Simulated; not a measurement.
# YRhO3 — field gradients at the nuclei

The cell is a computed structure from the Materials Project (it need not be an observed phase).

```cif
data_YRhO3
_symmetry_space_group_name_H-M 'Pnma'
_symmetry_Int_Tables_number 62
_cell_length_a 5.7587
_cell_length_b 7.5805
_cell_length_c 5.2268
_cell_angle_alpha 90.000
_cell_angle_beta 90.000
_cell_angle_gamma 90.000
loop_
_atom_site_label
_atom_site_type_symbol
_atom_site_symmetry_multiplicity
_atom_site_Wyckoff_symbol
_atom_site_fract_x
_atom_site_fract_y
_atom_site_fract_z
Y Y 4 c 0.4163 0.2500 0.0297
Rh Rh 4 a 0.0000 0.0000 0.0000
O9 O 8 d 0.1904 0.0613 0.3234
O17 O 4 c 0.5515 0.2500 0.6322
```

One atom of each set is listed.

Computed with an electronic-structure code: DFT, r2SCAN, plane waves and PAW, scalar-relativistic, 500 eV cutoff, Γ-centred 4×3×5 k-points, Fermi–Dirac smearing 0.02 eV.

Conventions: |V_zz| ≥ |V_yy| ≥ |V_xx|, η = (V_xx − V_yy)/V_zz, C_Q = eQV_zz/h.

¹⁷O: I = 5/2, Q = -25.58 mb. Nuclear quadrupole moments: year-2017 set (Pyykkö).

**Question.** What field gradients does the calculation give at each kind of site?

**Answer.** 

```json
{"site": "Y", "atoms": "4", "first shell": "8 O at 2.22–2.67 Å", "V_zz (10²¹ V/m²)": "-8.60", "η": "0.46", "C_Q (MHz)": "–"}
{"site": "Rh", "atoms": "4", "first shell": "6 O at 2.04–2.07 Å", "V_zz (10²¹ V/m²)": "-3.43", "η": "0.79", "C_Q (MHz)": "–"}
{"site": "O9", "atoms": "8", "first shell": "2 Rh at 2.06–2.07 Å, 3 Y at 2.26–2.67 Å", "V_zz (10²¹ V/m²)": "11.08", "η": "0.32", "C_Q (MHz)": "-6.85"}
{"site": "O17", "atoms": "4", "first shell": "2 Rh at 2.04 Å, 2 Y at 2.22–2.26 Å; also 1 Y at 3.24 Å", "V_zz (10²¹ V/m²)": "9.97", "η": "0.67", "C_Q (MHz)": "-6.17"}
```

Y, Rh have no stable isotope with a ground-state quadrupole moment in the table, so no C_Q is given.

Without spin–orbit coupling (the program notes it for Rh and Y) the gradients can shift by some per cent, and by up to a factor of two, as the program warns. With these PAW files V_zz is typically within 2 to 3 % of all-electron values, but misses above 10 % occur on Rh.

The run took 43 s of wall time (43 s of CPU time) and 1.2 GiB at its peak, on 1 thread of Intel Xeon 6975P-C (Granite Rapids) (x86_64; 16 cores open to the job, memory cap 2.5 GiB, no GPU), a shared host with a load of 0.4 a core.
